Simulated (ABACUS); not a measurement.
## HgS under changes of volume

One of the cells (25.047 Å³/atom); the others are scaled copies at fixed shape and fractional positions:

```xyz
2
Lattice="0.0000 2.9259 2.9259 2.9259 0.0000 2.9259 2.9259 2.9259 0.0000" Properties=species:S:1:pos:R:3 pbc="T T T"
Hg    0.0000    0.0000    0.0000
S     4.3888    4.3888    4.3888
```

Measurements of this composition are mostly on another form, of space group No. 152.

```yaml
Program: ABACUS 3.10.1
Functional: PBE
Potentials_or_basis: PseudoDojo NC SR 0.4.1 PBE standard
Cutoff: 1361 eV
Density_cutoff: 5442 eV
Basis: TZDP LCAO (the cutoffs set its grid)
k_mesh: 8 × 8 × 8
Occupations: fermi-dirac, width 0.05 eV
Spin: no spin polarisation
```

```tsv
volume (Å³/atom)	energy over the lowest point (meV/atom)	pressure (GPa)
23.544	?	?
24.045	61.79	7.7
24.546	40.51	6.0
25.047	24.14	4.5
25.548	12.23	3.2
26.049	4.29	1.9
26.550	0.00	0.8
```

Problem. What does the run at 23.544 Å³/atom give?

Solution. Energy over the lowest point 88.60 meV/atom; pressure 9.5 GPa.

Worked out: A Birch-Murnaghan fit of order 3 (a polynomial in V^(-2/3)) to the other rows has its minimum at 26.97 Å³/atom, just outside them, with B0 = V·E''(V) = 52 GPa and B' = 4.4. It gives 88.52 meV/atom at 23.544 Å³/atom, against the run's 88.60, and -dE/dV = 9.5 GPa, against 9.5.

Energies are extrapolated to zero smearing.

Caveats: the atomic orbitals were generated for these runs and aren't a published set; the basis of atomic orbitals isn't converged, which shifts pressures, moduli and gaps.

Timing: 7 timed runs behind this (PBE equation of state; inputs of 2 atoms) took 6.4 to 8.2 s of wall time each (median 7.3 s), on 4 MPI ranks of AMD EPYC 9B14 (Zen 4). Launch command: `OMP_NUM_THREADS=1 mpirun -np 4 abacus > log`. The hosts were shared with other jobs.
